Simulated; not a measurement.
The system is BaFeO3.

```xyz
5
Lattice="4.0200 0.0000 0.0000 0.0000 4.0200 0.0000 0.0000 0.0000 4.0200" Properties=species:S:1:pos:R:3 pbc="T T T"
Ba    0.0000    0.0000    0.0000
Fe    2.0100    2.0100    2.0100
O     2.0100    0.0000    2.0100
O     0.0000    2.0100    2.0100
O     2.0100    2.0100    0.0000
```

Base run:

```yaml
Program: an electronic-structure code
Functional: r2SCAN
Potentials_or_basis: built-in PAW
Cutoff: 500 eV
Density_cutoff: 2000 eV
k_mesh: 5 × 5 × 5
Occupations: fermi-dirac, width 0.05 eV
Spin: non-collinear spin, ferromagnetic start, spin-orbit coupling
Starting_moments: "[[0.0, 0.0, 0.0], [0.0, 0.0, 3.0], [0.0, 0.0, 0.0], [0.0, 0.0, 0.0], [0.0, 0.0, 0.0]] μB"
```

Its results: band gap on the k mesh none (metal or under the smearing width); pressure -8.2 GPa; net moment 4.00 μB per cell.

**Question.** The run is repeated on the same cell with these changes: functional from r2SCAN to LDA; cutoff from 500 eV to 420 eV; density cutoff from 2000 eV to 1680 eV. What comes out?

**Answer.** Band gap on the k mesh none (metal or under the smearing width); pressure -17.5 GPa; net moment 3.74 μB per cell.

Caveats: a cell with one magnetic atom can't hold antiferromagnetic order, which such compounds often take; semilocal functionals often make such compounds metallic where correlation or magnetic order opens a gap, which also shifts bond lengths; the PAW data sets come from PBE, with cores solved anew for the run's functional, which leaves a small shift of forces and pressure; the magnetic or orbital state may not be the lowest (some runs); so large a pressure means that the cell lies far from this level's equilibrium, or that cutoff or potentials fall short (some runs).

Not every run made on this cell is shown here.

Wall-clock times with 5 atoms in the input: LDA band structure with spin-orbit coupling, 41 s on 2 threads of Intel Xeon Platinum 8375C (Ice Lake); r2SCAN band structure with spin-orbit coupling, 98 s on 2 threads of Arm Neoverse V2. Launch command: `dft run input.yaml --threads 2 --pin off --max-ram 5632MiB --backend cpu --events-out ev --progress --plain --runs-dir out`. Each time covers all that its run computed. The hosts were shared, and the program was a development build.
